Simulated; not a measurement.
## Property card for RbAlF4

Method: DFT r2SCAN, scalar-relativistic, plane waves, PAW.

Settings: cutoff 500 eV, Γ-centred mesh 6×6×4 on the computed 6-atom cell, Gaussian smearing of 0.02 eV; no spin polarisation.

The structure is relaxed at this level of theory with its symmetry kept. Whether it is the stable form of this composition wasn't checked.

```yaml
crystal:
  lattice:
    - [3.65900, 0.00000, 0.00000]
    - [0.00000, 3.65900, 0.00000]
    - [0.00000, 0.00000, 6.26581]
  atoms:
    - { symbol: Rb, position: [0.50000, 0.50000, 0.50000] }
    - { symbol: Al, position: [0.00000, 0.00000, 0.00000] }
    - { symbol: F, position: [0.50000, 0.00000, 0.00000] }
    - { symbol: F, position: [0.00000, 0.50000, 0.00000] }
    - { symbol: F, position: [0.00000, 0.00000, 0.28135] }
    - { symbol: F, position: [0.00000, 0.00000, 0.71865] }
```

* Space group: P4/mmm (No. 123)
* Volume per atom: 13.98 Å³
* Formation energy from the elements' standard states (uncorrected): -3.649 eV/atom
* Generalised Kohn–Sham band gap: 8.06 eV, indirect from X to Γ
* Löwdin character of the top 1 eV of the valence band: F 2p 98 %
* Löwdin character of the lowest 1 eV of the conduction band: Rb 5s 58 %, F 2s 16 %, Al 3s 11 %
* Electron masses at the edge by Cartesian direction of the standard setting (m_e; degenerate bands sorted by energy; no spin-orbit coupling): x: 0.51; y: 0.51; z: 0.50
* Hole masses at the edge by Cartesian direction of the standard setting (m_e; degenerate bands sorted by energy; no spin-orbit coupling): x: 9.5; y: 2.6; z: 2.4
* Bulk modulus: 62 GPa
* Its pressure derivative: 5.5
* Bader charges (e): Rb (1 in the cell) 0.92, Al (1 in the cell) 2.65, F (2 in the cell) -0.90, F (2 in the cell) -0.88

Cost: 8 runs of about 10 core-minutes in all, on Intel Xeon Processor @ 2.50GHz (Skylake/Cascade Lake) (shared hosts).